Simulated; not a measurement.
A 4-atom cell of GaAs (P6_3mc) from a materials database at its r2SCAN geometry, run at 3 levels of theory. (Simulation; no magnetic order is allowed.)

The PBE+SOC input:
```yaml
crystal:
  lattice:
    - [3.9949088587, 0.0, 0.0]
    - [-1.9974544294, 3.4596925574, 0.0]
    - [0.0, 0.0, 6.5830333694]
  atoms:
    - { symbol: Ga, position: [0.3333333333, 0.6666666667, 1.00004648] }
    - { symbol: Ga, position: [0.6666666667, 0.3333333333, 0.50004648] }
    - { symbol: As, position: [0.3333333333, 0.6666666667, 0.37395352] }
    - { symbol: As, position: [0.6666666667, 0.3333333333, 0.87395352] }
kpoints:
  mp_grid: { grid: [12, 12, 4] }
  band_path:
    path:
      - [0.0, 0.0, 0.0]
      - [0.5, 0.0, 0.0]
      - [0.3333333333, 0.3333333333, 0.0]
      - [0.0, 0.0, 0.5]
      - [0.5, 0.0, 0.5]
      - [0.3333333333, 0.3333333333, 0.5]
    npoints: 1
hamiltonian:
  xc: pbe
scf:
  occupations: { method: fermi_dirac, width: 0.02 }
  n_extra_bands: 10
magnetization:
  noncollinear: true
  spin_orbit: true
output:
  forces: true
  stress: true
  eigenvalues: true
```

Main results, then, where recorded, the levels near the gap in eV from the Fermi energy (columns number the bands from 0), one row a point of the path (Γ, M, K, A, L, H):
```
Crystal: 4 atoms, lattice volume = 90.985 Å³
Symmetry: 12 space group operations + 12 with time reversal
Magnetic group: BNS 186.204 (UNI 1434)
```
```
Basis set: ecut = 420 eV, 1763 PW (Γ)
k-points: 57 of 576 (time reversal used)
SCF 1 converged in 9 iterations: F = -17280.057810 eV  dr2 = 1.67e-8
Free energy (F): -17280.057810 eV
Fermi energy:    8.476717 eV
--- Forces (eV/Å), atoms counted from 1 ---
  atom   1  Ga      0.00000      0.00000      0.00007
  atom   2  Ga      0.00000      0.00000      0.00007
  atom   3  As      0.00000      0.00000    -0.00007
  atom   4  As      0.00000      0.00000    -0.00007
--- Stress (GPa, compression-positive) ---
        2.704668       0.000000       0.000000
        0.000000       2.704668       0.000000
        0.000000       0.000000       2.787690
  P = ⅓ Tr σ = 2.7323 GPa (27.323 kbar)
```
```tsv
band_50	band_51	band_52	band_53	band_54	band_55	band_56	band_57	band_58	band_59	band_60	band_61
-0.604	-0.604	-0.281	-0.281	-0.179	-0.179	0.179	0.179	0.414	0.414	3.121	3.121
-3.013	-3.013	-2.711	-2.711	-1.506	-1.506	1.034	1.034	2.004	2.004	3.500	3.500
-3.406	-3.359	-3.359	-3.338	-3.089	-3.089	1.938	1.938	4.241	4.471	4.471	4.483
-1.111	-1.111	-0.899	-0.899	-0.899	-0.899	1.142	1.142	1.142	1.142	3.956	3.956
-2.526	-2.526	-2.359	-2.359	-2.359	-2.359	0.997	0.997	0.997	0.997	2.636	2.636
-4.099	-4.099	-2.060	-2.060	-2.017	-2.017	1.742	1.742	1.779	1.779	4.415	4.415
```

The PBE+SOC gap is direct at Γ: 0.36 eV.

r2SCAN. Against the first input these blocks differ (the band path and keys that only write files left aside):
```yaml
hamiltonian:
  xc: r2scan
scf:
  occupations: { method: fixed }
  n_extra_bands: 5
```
(magnetization left out)

```
Basis set: ecut = 500 eV, 2311 PW (Γ)
k-points: 57 of 576 (time reversal used)
SCF 1 converged in 8 iterations: F = -17311.468926 eV  dr2 = 8.00e-10
Free energy (F): -17311.468926 eV
Fermi energy:    7.942604 eV
--- Forces (eV/Å), atoms counted from 1 ---
  atom   1  Ga      0.00000      0.00000    -0.00265
  atom   2  Ga      0.00000      0.00000    -0.00265
  atom   3  As      0.00000      0.00000      0.00265
  atom   4  As      0.00000      0.00000      0.00265
--- Stress (GPa, compression-positive) ---
       -0.038793       0.000000       0.000000
        0.000000      -0.038793       0.000000
        0.000000       0.000000       0.089255
  P = ⅓ Tr σ = 0.0039 GPa (0.039 kbar)
```
```tsv
band_25	band_26	band_27	band_28	band_29	band_30
-0.187	0.000	0.000	0.969	1.077	3.788
-2.819	-2.470	-1.264	1.611	2.688	4.090
-3.148	-3.148	-2.903	2.481	5.132	5.132
-0.736	-0.736	-0.736	1.825	1.825	4.637
-2.272	-2.168	-2.168	1.591	1.591	3.273
-3.955	-1.816	-1.816	2.414	2.414	5.086
```

With r2SCAN the gap is 0.97 eV and direct, at Γ. The mean stress is close to zero (0.00 GPa).

Question: Another run on the same cell gave
```
Basis set: ecut = 420 eV, 1763 PW (Γ)
k-points: 21 of 144 (time reversal used)
SCF 1 stopped early in 4 iterations: F = -17279.619947 eV  dr2 = 5.57e-6
SCF 2 stopped early in 7 iterations: F = -17283.148912 eV  dr2 = 7.05e-7
hybrid outer 1: dexx = +2.244e-2 eV, tail = 1.50e-4 eV
SCF 3 converged in 6 iterations: F = -17283.149103 eV  dr2 = 6.27e-11
hybrid outer 2: dexx = +2.810e-6 eV, tail = 7.41e-8 eV, Δε = 3.04e-3 eV, ΔF = 3.23e-4 eV/Å
Free energy (F): -17283.149092 eV
Fermi energy:    7.796825 eV
--- Forces (eV/Å), atoms counted from 1 ---
  atom   1  Ga      0.00000      0.00000    -0.00737
  atom   2  Ga      0.00000      0.00000    -0.00737
  atom   3  As      0.00000      0.00000      0.00736
  atom   4  As      0.00000      0.00000      0.00736
--- Stress (GPa, compression-positive) ---
        0.653905       0.000000       0.000000
        0.000000       0.653905       0.000000
        0.000000       0.000000       0.522055
  P = ⅓ Tr σ = 0.6100 GPa (6.100 kbar)
```
```tsv
band_25	band_26	band_27	band_28	band_29	band_30
-0.191	0.000	0.000	1.356	1.428	4.251
-2.963	-2.592	-1.329	1.946	3.104	4.477
-3.322	-3.322	-3.071	2.807	5.748	5.748
-0.773	-0.773	-0.773	2.218	2.218	5.109
-2.370	-2.277	-2.277	1.951	1.951	3.605
-4.176	-1.893	-1.893	2.789	2.789	5.477
```
Which level of theory and mesh gave it?

Answer: It is HSE06, judged by the exchange loop and the size of the gap (a near hybrid could fit too), on 6×6×4; the blocks that differ from the first input, but for the band path:
```yaml
kpoints:
  mp_grid: { grid: [6, 6, 4] }
hamiltonian:
  xc: hse06
scf:
  occupations: { method: fixed }
  n_extra_bands: 5
```
(magnetization left out)
With HSE06 the gap is 1.36 eV and direct, at Γ. The mean pressure is +0.6 GPa (compression positive), so HSE06 would enlarge the cell's volume. The stress of a hybrid is loosely converged here.

Small level splittings and stresses of the hybrids carry the error of their coarser meshes.

Totals of different functionals, or with and without spin-orbit coupling, can't be compared.

Only the levels marked +SOC include spin-orbit coupling.

The meshes of the hybrids are coarse, so their gaps aren't converged to the digits shown.

Run times: 6 timed runs behind this (inputs of 4 atoms) took 21 s to 5.5 min of wall time each (median 46 s), on 2 threads of Arm Neoverse N1. For example: PBE relaxation, 21 s; PBE band structure, 23 s; r2SCAN single point, 46 s; r2SCAN relaxation, 47 s; HSE06 single point, 5.5 min. Launch command: `dft run input.yaml --threads 2 --pin off --max-ram 2211MiB --backend cpu --events-out ev --progress --plain --runs-dir out`. This isn't a like-for-like benchmark. The hosts were shared with other jobs. The program was a development build.
